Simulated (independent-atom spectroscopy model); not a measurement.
**Microprobe k-ratios of K₃RhF₆**

Material: K₃RhF₆, density 3.234 g/cm³ (from a DFT-relaxed cell). Simulated microprobe data: single-scattering Monte Carlo (8000 tracks, Dirac elastic cross sections, Joy-Luo stopping), k-ratios against notional pure-element standards, absorption on the way out, no fluorescence or Coster-Kronig feeding. H to Be give no line. Absorption of lines under 1 keV comes from tables that are poor there, so their k-ratios are uncertain by tens of per cent; lines near an edge of the matrix are ill-defined too.

Beam 10 keV at normal incidence, take-off angle 40°.

| line | mass share (%) | k-ratio | k / mass fraction | escaping fraction | mean depth (nm) |
| --- | --- | --- | --- | --- | --- |
| K Kα | 35.1 | 0.339 | 0.97 | 0.93 | 230 |
| Rh Lα | 30.8 | 0.261 | 0.85 | 0.95 | 240 |
| F Kα | 34.1 | 0.178 | 0.52 | 0.41 | 290 |

Run: 0.50 s of CPU time on 1 thread of Intel(R) Xeon(R) Processor @ 2.60GHz (shared host), peak memory 0.87 GiB. The time includes the standards where they had not yet been cached.
